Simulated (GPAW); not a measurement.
Crystal: MgS3.

```xyz
4
Lattice="4.2306 0.0000 0.0000 0.0000 4.8304 0.0000 0.0000 0.0000 3.6644" Properties=species:S:1:pos:R:3 pbc="T T T"
S     2.1153    2.4152    2.3992
S     0.0000    0.0000    1.2652
S     2.1153    0.0000    2.0406
Mg    0.0000    2.4152    0.4025
```

The cell comes from a database or a generator and needn't be the stable form of this composition.

Base run:

```yaml
Program: GPAW 26.7.0
Functional: PBEsol
Potentials_or_basis: PAW data sets generated in the run's folder for this functional
Cutoff: 800 eV
Basis: pw
k_mesh: 6 × 6 × 7
Occupations: fermi-dirac, width 0.05 eV
Spin: no spin polarisation
```

Its results: pressure -1.8 GPa; largest force 0.060 eV/Å.

Question: The run is repeated on the same cell with these changes: k mesh from 6 × 6 × 7 to 5 × 5 × 6. What comes out?

Answer: Pressure -1.0 GPa; largest force 0.339 eV/Å.

Wall times with 4 atoms in the input: PBEsol single point, 1.7 min; PBEsol band structure, 2.5 min. They ran on one thread of Arm Neoverse V1. The times give a sense of scale, and aren't a controlled comparison. The hosts were shared with other jobs.
